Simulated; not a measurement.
Density of states of YSi2Ir2 (I4/mmm, a = 4.037 Å, b = 4.037 Å, c = 9.909 Å, α = 90.00°, β = 90.00°, γ = 90.00°), in states per eV and primitive cell, averaged over bins of 0.5 eV. The calculation used DFT PBEsol, scalar-relativistic, plane waves, PAW.

Plane waves to 420 eV, a k mesh through Γ of 12×12×12 on the computed 5-atom cell and Gaussian smearing (0.10 eV); no spin polarisation.

The cell is relaxed at this level. The states (both spins) are summed by tetrahedra on a 18×18×18 mesh at the self-consistent density. Energies are bin centres; the table starts no lower than −8 eV and ends at 6 eV, or lower where the solved bands end.

It is a metal at this level.

```tsv
E − E_F (eV)	total	Ir 5d	Y 4d	Si 3p	Ir 6s	Si 3s
-7.80	0.08	0.02	0.00	0.01	0.00	0.04
-7.30	0.23	0.08	0.01	0.08	0.04	0.01
-6.80	2.25	0.91	0.12	0.79	0.27	0.08
-6.30	2.46	0.97	0.10	0.92	0.24	0.08
-5.80	2.81	1.53	0.10	0.87	0.14	0.05
-5.30	3.60	2.28	0.15	0.96	0.10	0.01
-4.80	3.85	2.39	0.24	0.96	0.13	0.02
-4.30	7.17	4.81	0.41	1.42	0.09	0.15
-3.80	4.22	2.76	0.25	0.88	0.08	0.08
-3.30	4.06	2.75	0.26	0.79	0.06	0.05
-2.80	4.92	3.62	0.29	0.71	0.05	0.06
-2.30	4.36	3.41	0.21	0.48	0.03	0.06
-1.80	3.34	2.46	0.21	0.44	0.02	0.06
-1.30	3.21	1.73	0.64	0.51	0.06	0.08
-0.80	1.83	0.72	0.49	0.35	0.06	0.05
-0.30	1.53	0.54	0.44	0.31	0.04	0.05
0.20	1.64	0.55	0.56	0.33	0.03	0.03
0.70	2.02	0.88	0.60	0.37	0.03	0.03
1.20	3.20	1.67	0.70	0.56	0.08	0.05
1.70	1.86	0.58	0.73	0.32	0.03	0.06
2.20	1.71	0.29	0.94	0.23	0.04	0.06
2.70	2.40	0.32	1.15	0.28	0.12	0.26
3.20	2.84	0.25	1.47	0.27	0.17	0.30
3.70	3.33	0.26	1.76	0.40	0.18	0.37
4.20	4.07	0.34	2.03	0.64	0.22	0.42
4.70	3.75	0.36	1.31	0.68	0.48	0.34
5.20	4.11	0.41	1.34	0.98	0.44	0.28
5.70	3.37	0.33	0.66	1.22	0.20	0.21
```

The columns after the total are the main Löwdin projections on the occupied valence shells of the potentials; 3 others are left out. The rest of the total lies in those, in shells that are empty in the free atom, which aren't projected, and between the atoms.

Spin-orbit coupling is left out, which matters for the bands of heavy elements.

Cost: 1 run of about 1.9 core-minutes, on Arm Neoverse V2 (shared hosts).